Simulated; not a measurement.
# LaSb (Fm-3m): equation of state

Aim: energy against volume of LaSb in PBEsol, for its equilibrium volume and stiffness.

All numbers are computed with an electronic-structure code; they aren't measurements. Logs are shortened: lines on timing, memory, paths and dates and some standing lists are left out, and cuts for length are marked.

## (1) The crystal as given

Symmetry: Fm-3m, No. 225, cubic system. The conventional cell has a = 6.490 Å, b = 6.490 Å, c = 6.490 Å, α = 90.00°, β = 90.00°, γ = 90.00°. La (site symmetry m-3m) is surrounded by 6 Sb at 3.25 Å. Sb (site symmetry m-3m) is surrounded by 6 La at 3.25 Å.

## (2) Single point, PBEsol, 32.12 Å³/atom (volume scaled by 0.94)

Contents of input.yaml:

```yaml
crystal:
  lattice:
    - [0.0, 3.1787569228, 3.1787569228]
    - [3.1787569228, 0.0, 3.1787569228]
    - [3.1787569228, 3.1787569228, 0.0]
  atoms:
    - { symbol: La, position: [0.0, 0.0, 0.0] }
    - { symbol: Sb, position: [0.5, 0.5, 0.5] }
hamiltonian:
  xc: pbesol
  pseudopotentials: { kind: paw }
kpoints:
  mp_grid: { grid: [7, 7, 7] }
scf:
  occupations: { method: fermi_dirac, width: 0.05 }
output:
  forces: true
  stress: true
  eigenvalues: true
```

Potentials or basis: built-in PAW.

Started as:

```sh
> dft run input.yaml --threads 2 --pin off --max-ram 5632MiB --backend cpu --events-out ev --progress --plain --runs-dir out
```

Output:

```text
Warning: RAYON_NUM_THREADS=2 ignored (pool sized by the plan → 2); use --threads N
Engine: dft, aarch64-unknown-linux-gnu
Pseudopotentials: kind: paw
Pseudopotential: La, paw, valence charge 11, recommended cutoff 420 eV (normal), La.paw
Pseudopotential: Sb, paw, valence charge 15, recommended cutoff 420 eV (normal), Sb.paw
Functional definition: PBEsol
  exchange = pbesol_x
  correlation = pbesol_c
Crystal: 2 atoms, lattice volume = 64.239 Å³
Basis set: ecut = 420 eV, 1243 PW (Γ), exchange–correlation on 64×64×64 points (8 copies of the dense FFT grid, shifted against one another)
Bands: 17, of which v1, the nominal top of the filled ones, is band 13 counted from 1 (12 counted from 0)
Symmetry: 48 space group operations
Space group: Fm-3m (ITA 225), of the structure as read, at distance tolerance 4.0e-5 Å
k-points: 20 of 343
Non-local potential: La, projectors of the file, l = 0: 3, l = 1: 2, l = 2: 2, l = 3: 3
Non-local potential: Sb, projectors of the file, l = 0: 2, l = 1: 2, l = 2: 2, l = 3: 2
PAW form: soft (Blöchl's): semilocal exchange-correlation on the pseudo side does not see the compensation charge
PAW frozen core: La, regenerated for the run's functional, and the local potential with it (the file was generated under x = pbe(κ = 0.804, μ = 0.2195149727645171), c = pbe(β = 0.06672455060314922))
PAW frozen core: Sb, regenerated for the run's functional, and the local potential with it (the file was generated under x = pbe(κ = 0.804, μ = 0.2195149727645171), c = pbe(β = 0.06672455060314922))
PAW one-centre angular grid: La, 590 points (default); XC on 64 Gauss nodes
PAW one-centre angular grid: Sb, 590 points (default); XC on 64 Gauss nodes
Initial density: superposition of atomic densities (neutral atoms: chi_scale 0, normalization atom), corrected by the library's trained network
Initial wavefunctions: pseudopotential atomic-orbital guess
Functional: x = pbesol(κ = 0.804, μ = 0.12345679012345678), c = pbesol(β = 0.046)
SCF iter   1: F=—  HF=-12571.847467 eV  |F-HF|=—  |Δ(HF+E_count)|=         —  Δρ=2.31e-3  dr2=3.77e-3  ethr=1.77e-3  ⟨swp⟩=5.6  Hψ=1554  notcnv=0
preconditioner: auto → none  [insulator: Δε(μ)=0.165 eV  Ē_g=10.725 eV  σ=0.050 eV  W_gap=0.65  n_scr=14 (ndim 8)  ℏωp=17.3 eV  f_vac=0.000  D(μ)=0.39/eV (n_scr^D=0)  ε∞_Penn≈3.6]
SCF iter   2: F=—  HF=-12571.845119 eV  |F-HF|=—  |Δ(HF+E_count)|=   2.35e-3  Δρ=1.18e-3  dr2=8.24e-4  ethr=1.45e-5  ⟨swp⟩=2.3  Hψ=847  notcnv=0
SCF iter   3: F=—  HF=-12571.845006 eV  |F-HF|=—  |Δ(HF+E_count)|=   1.13e-4  Δρ=4.39e-4  dr2=1.13e-4  ethr=3.17e-6  ⟨swp⟩=2.0  Hψ=660  notcnv=0
SCF iter   4: F=—  HF=-12571.845000 eV  |F-HF|=—  |Δ(HF+E_count)|=   5.77e-6  Δρ=1.73e-4  dr2=7.73e-6  ethr=4.33e-7  ⟨swp⟩=2.2  Hψ=483  notcnv=0
SCF iter   5: F=—  HF=-12571.845002 eV  |F-HF|=—  |Δ(HF+E_count)|=   2.37e-6  Δρ=3.92e-5  dr2=1.41e-6  ethr=2.97e-8  ⟨swp⟩=2.0  Hψ=587  notcnv=0
SCF iter   6: F=-12571.845002 eV  HF=-12571.845002 eV  |F-HF|=3.14e-9  |Δ(HF+E_count)|=   5.68e-7  Δρ=4.87e-6  dr2=1.01e-8  ethr=3.85e-10  ⟨swp⟩=4.0  Hψ=1700  notcnv=0
the search or the solves at the SCF's close seem to have found levels that the self-consistency loop had missed (the run counts 1). By its estimate they hold under 1e-12 electrons; where the run keeps them, the occupations were computed again with them
SCF 1 converged in 6 iterations: F = -12571.845002 eV  dr2 = 1.01e-8
SCF converged after 6 iterations
Free energy (F): -12571.845002 eV
Harris-Foulkes:  -12571.845002 eV  (|F-HF|=3.14e-9)
Internal energy: -12571.841746 eV  (E = F + TS)
E sigma→0 (E₀):  -12571.843374 eV
Entropy (-TS):   -0.003256 eV (-1.628 meV/atom)
Fermi energy:    10.227258 eV
--- Per-component energies (eV) ---
  E_band       = -194.915748
  E_kinetic    = 402.150544
  E_local      = -2000.274226  (includes V_loc(G=0)·N_el)
  E_nonlocal   = 462.480416
  E_hartree    = 874.162478
  E_xc         = -276.958468
  E_vxc        = -245.392713  (∫ρ·V_xc dr)
  E_paw        = -9830.107035  (= ΣΔE_a)
  E_vpaw       = -562.207486  (= ΣTr[D̂ρ^β])
  E_aug_tail   = -0.000002  (compensation charges beyond the density's cutoff)
  E_ewald      = -2203.796819
  E_core_change = 0.501366  (= ΣΔE_core)
  E_smearing   = -0.003256  (= −TS)
  E_closure    = 0.000000  (closes the sum)
  Σ components = -12571.845002   (vs F -12571.845002, Δ=0.00e0)
--- Forces (eV/Å), atoms counted from 1 ---
  atom   1  La    -0.00000000    -0.00000000    -0.00000000
  atom   2  Sb     0.00000000    -0.00000000    -0.00000000
  max |Σ_I F_I| component: 9.51e-29 eV/Å
--- Stress (GPa, compression-positive) ---
        2.842030      -0.000000      -0.000000
       -0.000000       2.842030      -0.000000
       -0.000000       0.000000       2.842030
  P = ⅓ Tr σ = 2.8420 GPa (28.420 kbar)
--- Band table (eV; the first three rows and the last of 20) ---
  k-point 0: bands = ["-21.9846", "-17.3386", "-17.3386", "-17.3044", "-17.3044", "-17.3044", "-5.6031", "-5.6031", "-5.6031", "1.1663", "10.5432", "10.5432", "10.5432", "11.5459", "11.5459", "11.5459", "12.3608"]
  k-point 1: bands = ["-21.9797", "-17.3391", "-17.3391", "-17.3043", "-17.3040", "-17.3040", "-5.6958", "-5.6038", "-5.6038", "1.4187", "9.5197", "9.8965", "9.8965", "11.6385", "11.7951", "11.7951", "12.5725"]
  k-point 2: bands = ["-21.9687", "-17.3403", "-17.3403", "-17.3040", "-17.3031", "-17.3031", "-5.8906", "-5.6054", "-5.6054", "2.0319", "8.0400", "9.0664", "9.0664", "11.8126", "12.2552", "12.2552", "12.7074"]
  k-point 19: bands = ["-21.9558", "-17.3395", "-17.3296", "-17.3036", "-17.3024", "-17.3005", "-5.8469", "-5.8407", "-5.7074", "2.1574", "8.2563", "8.8562", "9.0017", "11.8525", "12.2901", "12.6159", "12.6508"]
```

Wall time 1.2 s (2 threads of Arm Neoverse V1, shared host); peak memory 0.35 GiB.

What came out:

```yaml
Free_energy: -12571.8450 eV
Pressure: 2.8 GPa
Band_gap_on_the_k_mesh: none (metal or under the smearing width)
```

Caveat: the PAW data sets come from PBE, with cores solved anew for the run's functional, which leaves a small shift of forces and pressure.

## (3) Single point, PBEsol, 32.80 Å³/atom (volume scaled by 0.96)

input.yaml: that of step 2 with these lines changed.

```diff
@@ -2,5 +2,5 @@
   lattice:
-    - [0.0, 3.1787569228, 3.1787569228]
-    - [3.1787569228, 0.0, 3.1787569228]
-    - [3.1787569228, 3.1787569228, 0.0]
+    - [0.0, 3.2011432725, 3.2011432725]
+    - [3.2011432725, 0.0, 3.2011432725]
+    - [3.2011432725, 3.2011432725, 0.0]
   atoms:
@@ -19 +19,5 @@
   eigenvalues: true
+  write_density: true
+  write_potential: true
+  elf: true
+  volumetric_format: npy
```

Potentials or basis: built-in PAW.

Started as:

```sh
> dft run input.yaml --threads 2 --pin off --max-ram 5632MiB --backend cpu --events-out ev --progress --plain --runs-dir out
```

Run time: 1.3 s. Hardware: 2 threads of Arm Neoverse V1, shared host; peak memory 0.35 GiB.

The run converged. Its results:

```yaml
Free_energy: -12571.8632 eV
Pressure: 1.5 GPa
Band_gap_on_the_k_mesh: none (metal or under the smearing width)
```

Caveat: the PAW data sets come from PBE, with cores solved anew for the run's functional, which leaves a small shift of forces and pressure.

## (4) Single point, PBEsol, 33.49 Å³/atom (volume scaled by 0.98)

Contents of input.yaml:

```yaml
crystal:
  lattice:
    - [0.0, 3.2232208203, 3.2232208203]
    - [3.2232208203, 0.0, 3.2232208203]
    - [3.2232208203, 3.2232208203, 0.0]
  atoms:
    - { symbol: La, position: [0.0, 0.0, 0.0] }
    - { symbol: Sb, position: [0.5, 0.5, 0.5] }
hamiltonian:
  xc: pbesol
  pseudopotentials: { kind: paw }
kpoints:
  mp_grid: { grid: [7, 7, 7] }
scf:
  occupations: { method: fermi_dirac, width: 0.05 }
output:
  forces: true
  stress: true
  eigenvalues: true
```

Started as:

```sh
> dft run input.yaml --threads 2 --pin off --max-ram 5632MiB --backend cpu --events-out ev --progress --plain --runs-dir out
```

Wall time 1 s (2 threads of Arm Neoverse V1, shared host); peak memory 0.34 GiB.

It converged, with:

```yaml
Free_energy: -12571.8701 eV
Pressure: 0.2 GPa
Band_gap_on_the_k_mesh: none (metal or under the smearing width)
```

Caveat: the PAW data sets come from PBE, with cores solved anew for the run's functional, which leaves a small shift of forces and pressure.

## (5) Single point, PBEsol, 34.17 Å³/atom

input.yaml: that of step 4 with these lines changed.

```diff
@@ -2,5 +2,5 @@
   lattice:
-    - [0.0, 3.2232208203, 3.2232208203]
-    - [3.2232208203, 0.0, 3.2232208203]
-    - [3.2232208203, 3.2232208203, 0.0]
+    - [0.0, 3.245, 3.245]
+    - [3.245, 0.0, 3.245]
+    - [3.245, 3.245, 0.0]
   atoms:
@@ -19 +19,5 @@
   eigenvalues: true
+  write_density: true
+  write_potential: true
+  elf: true
+  volumetric_format: npy
```

Started as:

```sh
> dft run input.yaml --threads 2 --pin off --max-ram 5632MiB --backend cpu --events-out ev --progress --plain --runs-dir out
```

Run time: 1.4 s. Hardware: 2 threads of Arm Neoverse V1, shared host; peak memory 0.35 GiB.

It converged, with:

```yaml
Free_energy: -12571.8669 eV
Pressure: -0.9 GPa
Band_gap_on_the_k_mesh: none (metal or under the smearing width)
```

Caveat: the PAW data sets come from PBE, with cores solved anew for the run's functional, which leaves a small shift of forces and pressure.

## (6) Single point, PBEsol, 34.85 Å³/atom (volume scaled by 1.02)

input.yaml: that of step 5 with these lines changed.

```diff
@@ -2,5 +2,5 @@
   lattice:
-    - [0.0, 3.245, 3.245]
-    - [3.245, 0.0, 3.245]
-    - [3.245, 3.245, 0.0]
+    - [0.0, 3.2664906925, 3.2664906925]
+    - [3.2664906925, 0.0, 3.2664906925]
+    - [3.2664906925, 3.2664906925, 0.0]
   atoms:
@@ -19,5 +19 @@
   eigenvalues: true
-  write_density: true
-  write_potential: true
-  elf: true
-  volumetric_format: npy
```

Potentials or basis: built-in PAW.

Started as:

```sh
> dft run input.yaml --threads 2 --pin off --max-ram 5632MiB --backend cpu --events-out ev --progress --plain --runs-dir out
```

Run time: 1.1 s. Hardware: 2 threads of Arm Neoverse V1, shared host; peak memory 0.35 GiB.

It converged, with:

```yaml
Free_energy: -12571.8544 eV
Pressure: -2.0 GPa
Band_gap_on_the_k_mesh: none (metal or under the smearing width)
```

Caveat: the PAW data sets come from PBE, with cores solved anew for the run's functional, which leaves a small shift of forces and pressure.

## (7) Single point, PBEsol, 35.54 Å³/atom (volume scaled by 1.04)

input.yaml: that of step 6 with these lines changed.

```diff
@@ -2,5 +2,5 @@
   lattice:
-    - [0.0, 3.2664906925, 3.2664906925]
-    - [3.2664906925, 0.0, 3.2664906925]
-    - [3.2664906925, 3.2664906925, 0.0]
+    - [0.0, 3.2877022654, 3.2877022654]
+    - [3.2877022654, 0.0, 3.2877022654]
+    - [3.2877022654, 3.2877022654, 0.0]
   atoms:
```

Potentials or basis: built-in PAW.

Started as:

```sh
> dft run input.yaml --threads 2 --pin off --max-ram 5632MiB --backend cpu --events-out ev --progress --plain --runs-dir out
```

Output:

```text
Warning: RAYON_NUM_THREADS=2 ignored (pool sized by the plan → 2); use --threads N
[... 7 set-up lines as earlier in the session ...]
Crystal: 2 atoms, lattice volume = 71.073 Å³
Basis set: ecut = 420 eV, 1411 PW (Γ), exchange–correlation on 64×64×64 points (8 copies of the dense FFT grid, shifted against one another)
Bands: 17, of which v1, the nominal top of the filled ones, is band 13 counted from 1 (12 counted from 0)
[... 1 set-up line as earlier in the session ...]
Space group: Fm-3m (ITA 225), of the structure as read, at distance tolerance 4.1e-5 Å
k-points: 20 of 343
[... 8 set-up lines as earlier in the session ...]
[... 12 lines left out ...]
SCF converged after 7 iterations
Free energy (F): -12571.833786 eV
Harris-Foulkes:  -12571.833786 eV  (|F-HF|=1.68e-8)
Internal energy: -12571.831112 eV  (E = F + TS)
E sigma→0 (E₀):  -12571.832449 eV
Entropy (-TS):   -0.002674 eV (-1.337 meV/atom)
Fermi energy:    8.967528 eV
--- Per-component energies (eV) ---
  E_band       = -228.817171
  E_kinetic    = 398.065555
  E_local      = -2109.607037  (includes V_loc(G=0)·N_el)
  E_nonlocal   = 462.450746
  E_hartree    = 912.795415
  E_xc         = -275.084165
  E_vxc        = -242.925999  (∫ρ·V_xc dr)
  E_paw        = -9830.183890  (= ΣΔE_a)
  E_vpaw       = -562.397114  (= ΣTr[D̂ρ^β])
  E_aug_tail   = -0.000002  (compensation charges beyond the density's cutoff)
  E_ewald      = -2130.769099
  E_core_change = 0.501366  (= ΣΔE_core)
  E_smearing   = -0.002674  (= −TS)
  E_closure    = 0.000000  (closes the sum)
  Σ components = -12571.833786   (vs F -12571.833786, Δ=0.00e0)
--- Forces (eV/Å), atoms counted from 1 ---
  atom   1  La    -0.00000000     0.00000000    -0.00000000
  atom   2  Sb     0.00000000    -0.00000000     0.00000000
  max |Σ_I F_I| component: 9.41e-29 eV/Å
--- Stress (GPa, compression-positive) ---
       -2.870318      -0.000000      -0.000000
        0.000000      -2.870318       0.000000
        0.000000      -0.000000      -2.870318
  P = ⅓ Tr σ = -2.8703 GPa (-28.703 kbar)
--- Band table (eV; the first three rows and the last of 20) ---
  k-point 0: bands = ["-23.5857", "-18.5516", "-18.5516", "-18.5258", "-18.5258", "-18.5258", "-7.1736", "-7.1736", "-7.1736", "0.1644", "9.2115", "9.2115", "9.2115", "10.2954", "10.2954", "10.2954", "10.8362"]
  k-point 1: bands = ["-23.5829", "-18.5519", "-18.5519", "-18.5257", "-18.5256", "-18.5256", "-7.2316", "-7.1747", "-7.1747", "0.3606", "8.2734", "8.6608", "8.6608", "10.3245", "10.4941", "10.4941", "10.9903"]
  k-point 2: bands = ["-23.5766", "-18.5525", "-18.5525", "-18.5255", "-18.5250", "-18.5250", "-7.3561", "-7.1771", "-7.1771", "0.8407", "6.9103", "7.9268", "7.9268", "10.4443", "10.8040", "10.8040", "11.0826"]
  k-point 19: bands = ["-23.5686", "-18.5521", "-18.5472", "-18.5253", "-18.5246", "-18.5234", "-7.3318", "-7.3303", "-7.2428", "1.0011", "7.1217", "7.6000", "7.7945", "10.4725", "10.7873", "11.0071", "11.0334"]
```

Run time: 1.2 s. Hardware: 2 threads of Arm Neoverse V1, shared host; peak memory 0.35 GiB.

Results:

```
Free energy            : -12571.8338 eV
Pressure               : -2.9 GPa
Band gap on the k mesh : none (metal or under the smearing width)
```

Caveat: the PAW data sets come from PBE, with cores solved anew for the run's functional, which leaves a small shift of forces and pressure.

## (8) Single point, PBEsol, 36.22 Å³/atom (volume scaled by 1.06)

input.yaml: that of step 7 with these lines changed.

```diff
@@ -2,5 +2,5 @@
   lattice:
-    - [0.0, 3.2877022654, 3.2877022654]
-    - [3.2877022654, 0.0, 3.2877022654]
-    - [3.2877022654, 3.2877022654, 0.0]
+    - [0.0, 3.3086436088, 3.3086436088]
+    - [3.3086436088, 0.0, 3.3086436088]
+    - [3.3086436088, 3.3086436088, 0.0]
   atoms:
```

Started as:

```sh
> dft run input.yaml --threads 2 --pin off --max-ram 5632MiB --backend cpu --events-out ev --progress --plain --runs-dir out
```

Wall time 1.2 s (2 threads of Arm Neoverse V1, shared host); peak memory 0.35 GiB.

It converged, with:

| Item | Value |
| --- | --- |
| Free energy | -12571.8057 eV |
| Pressure | -3.7 GPa |
| Band gap on the k mesh | none (metal or under the smearing width) |

Caveat: the PAW data sets come from PBE, with cores solved anew for the run's functional, which leaves a small shift of forces and pressure.

## (9) Equation of state, PBEsol

Potentials or basis: built-in PAW.

No new run: the results of the series are fitted here.

Results:

```yaml
Equilibrium_volume: 33.60 Å³/atom
Bulk_modulus: 58 GPa
Pressure_derivative_of_the_bulk_modulus: 4.2
```

Energy against volume, from the lowest point:
| volume (Å³/atom) | energy (meV/atom) |
| --- | --- |
| 32.120 | 12.57 |
| 32.803 | 3.46 |
| 33.487 | 0.00 |
| 34.170 | 1.64 |
| 34.853 | 7.85 |
| 35.537 | 18.17 |
| 36.220 | 32.20 |

Spin-orbit coupling is left out, which matters for the levels of La, Sb.
